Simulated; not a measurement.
## FeBiO₃ and a variant

Base: a COD entry, whose atoms a relaxation with PBE at fixed cell left in place.

```
Fe Bi O
1.0
     2.78471    1.60775    2.29756
    -2.78471    1.60775    2.29756
     0.00000   -3.21551    2.29756
Fe Bi O
1 1 3
Direct
  0.50000 0.50000 0.50000
  0.00000 0.00000 0.00000
  0.00000 0.50000 0.50000
  0.50000 0.00000 0.50000
  0.50000 0.50000 0.00000
```

Atom numbers follow the list; atoms alike are taken as one site, whose name carries the number of the first.

Level of theory: DFT, PBE, plane waves and PAW, scalar-relativistic, collinear spin, 420 eV cutoff, Γ-centred 12×12×12 k-points, Fermi–Dirac smearing 0.05 eV. Start moments as typed (μB): 5 on each Fe, none on the rest. The program fits them to the shells of the files, so those used differ somewhat.

Gradients in 10²¹ V/m²:

```tsv
site	atoms	V_zz base	η base	V_zz variant	η variant
Fe	1	-0.017	0.00	-0.024	0.00
Bi	2	0.98	0.00	-0.89	0.00
O	3, 4, 5	4.17	0.07	4.40	0.06
```

(1) Which change was made?
A. z compressed by 2 %, ions relaxed
B. volume scaled by 1.06, ions relaxed
C. volume scaled by 0.98, ions relaxed
D. z stretched by 3 %, ions relaxed

Answers

(1) A. The largest change of V_zz is on Bi, from 0.98 to -0.89. In per cent, |V_zz| changes by +6 on O (all sites that start above 2). V_zz changes sign on Bi (same axis).

The run finds no gap above 0.1 eV (a metal, or nearly one), so the gradients can move by 10 % or more with the k-mesh. Spin–orbit coupling is left out, which by the program's warning shifts gradients at and beside heavy atoms such as Bi by some per cent, and by up to a factor of two. Semilocal functionals can leave a metal where correlation in the d or f shell opens a gap in the real compound, and that would change the values at and beside Fe. Measured BiFeO3 orders antiferromagnetically, but in this run all moments are parallel, as the start or the cell imposes: fields and spin densities carried over to other atoms belong to this order alone, and gaps, moments and gradients can differ too.
For the base: At this cell the PBE pressure is -10 GPa, so with PBE the cell would shrink if it were relaxed. The entry's cell may itself be off.
For the variant: At this changed cell the PBE pressure is -7 GPa.

Cost: 5 timed runs behind this (inputs of 5 atoms) needed 48 to 58 s of wall time each (median 49 s), on one thread of Intel Xeon 6975P-C (Granite Rapids). Launch command: `dft run input.yaml --threads 1 --pin off --max-ram 3072MiB --backend cpu --events-out ev --progress --plain --runs-dir out`. The hosts were shared, and the program was a development build.
